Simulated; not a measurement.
Hf3Ge under changes of volume

One of the cells (20.337 Å³/atom); the others are scaled copies at fixed shape and fractional positions:

```
Hf Ge
1.0
    -2.09397    2.09397    4.63807
     2.09397   -2.09397    4.63807
     2.09397    2.09397   -4.63807
Hf Ge
3 1
Direct
  0.50000 0.50000 0.00000
  0.25000 0.75000 0.50000
  0.75000 0.25000 0.50000
  0.00000 0.00000 0.00000
```

The cell comes from a database or a generator and needn't be the stable form of this composition.

- Program: an electronic-structure code
- Functional: LDA
- Potentials or basis: built-in PAW
- Cutoff: 420 eV (not typed: the program's choice for these potentials)
- k mesh: 9 × 9 × 9
- Occupations: fermi-dirac, width 0.05 eV
- Spin: no spin polarisation

```csv
volume (Å³/atom),energy over the lowest point (meV/atom),pressure (GPa)
19.116,0.00,-1.6
19.523,7.14,-4.1
19.930,20.33,-6.3
20.337,38.97,-8.3
20.743,62.51,-10.2
21.150,90.45,-11.8
21.557,?,?
```

Question: What does the run at 21.557 Å³/atom give?

Answer: Energy over the lowest point 122.33 meV/atom; pressure -13.3 GPa.

Worked out: A Birch-Murnaghan fit of order 3 (a polynomial in V^(-2/3)) to the other rows has its minimum at 18.89 Å³/atom, just outside them, with B0 = V·E''(V) = 131 GPa and B' = 4.0 at fixed shape and positions, which overstates the stiffness. It gives 122.39 meV/atom at 21.557 Å³/atom, against the run's 122.33, and -dE/dV = -13.3 GPa, against -13.3.

Energies are extrapolated to zero smearing.

Caveats: the PAW data sets come from PBE, with cores solved anew for the run's functional, which leaves a small shift of forces and pressure.

Time and hardware: 7 timed runs behind this (LDA single point; inputs of 4 atoms) took 18 to 25 s of wall time each (median 19 s), on 2 threads of Arm Neoverse N1. Launch command: `dft run input.yaml --threads 2 --pin off --max-ram 5632MiB --backend cpu --events-out ev --progress --plain --runs-dir out`. The hosts were shared, and the program was a development build.
